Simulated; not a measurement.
**CaSi₂: computed DOS**

```xyz
3
Lattice="3.8500 0.0000 0.0000 -1.9250 3.3342 0.0000 0.0000 0.0000 5.2000" Properties=species:S:1:pos:R:3 pbc="T T T"
Ca    0.0000    0.0000    0.0000
Si    0.0000    2.2228    2.0800
Si    1.9250    1.1114    3.1200
```

The cell is COD entry 1536814, as deposited and not checked against the literature; nothing was relaxed.

Computed with DFT, PBE, all-electron LAPW, scalar-relativistic.

Settings: a Γ-centred 12×12×8 k mesh, Fermi–Dirac smearing of 0.05 eV, basis error target 1 meV/atom, no spin polarisation.

States per eV and cell, averaged over 0.6 eV, from -11.8 to 0.6 eV, with energies (bin centres) from the Fermi level; empty bins are left out. 

```tsv
E (eV)	total
-11.6	0.03
-11.0	0.57
-10.4	0.65
-9.8	0.71
-9.2	0.97
-8.6	0.37
-8.0	0.08
-7.4	0.89
-6.8	0.63
-6.2	0.71
-5.6	0.76
-5.0	0.34
-4.4	0.89
-3.8	1.85
-3.2	1.61
-2.6	1.68
-2.0	1.71
-1.4	1.62
-0.8	0.43
-0.2	0.16
0.4	0.89
```

The run behind this (3 atoms in its input) took 38 s of wall time on one thread (processor not recorded). The program was a development build.
